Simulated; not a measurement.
Input and command of a calculation (plane waves; scalar-relativistic PAW potentials unless the input names others):

```yaml
crystal:
  lattice:
    - [2.6066956301, 0.0, 0.0]
    - [-1.3033478151, 2.2574646356, 0.0]
    - [0.0, 0.0, 6.0874991034]
  atoms:
    - { symbol: B, position: [0.3333333333, 0.6666666667, 0.25] }
    - { symbol: B, position: [0.6666666667, 0.3333333333, 0.75] }
    - { symbol: "N", position: [0.3333333333, 0.6666666667, 0.75] }
    - { symbol: "N", position: [0.6666666667, 0.3333333333, 0.25] }
basis:
  ecutwfc: 420
kpoints:
  mp_grid: { grid: [12, 12, 4] }
hamiltonian:
  xc: pbe
  dispersion: d3bj
scf:
  max_iter: 80
output:
  forces: true
  eigenvalues: true
  stress: true
```

```bash
dft run input.yaml --threads 2 --pin off --max-ram 5120MiB --backend cpu --events-out ev --progress --plain --runs-dir out
```

Problem. What will the program do with this input?

Solution. The program refuses it, because of no occupation method (scf.occupations: {"method": "gaussian", "width": 0.05} → not typed). With the sound run's settings it is accepted.

Abridged log:
```
Error: YAML parse error: `scf.occupations.method` is required: fixed only where the cell keeps a band gap throughout the run, explicit beside scf.occupations.values (under evaluate: without them), else a smearing such as fermi_dirac (scf.occupations.width is optional; its entry in the input reference gives the default)
```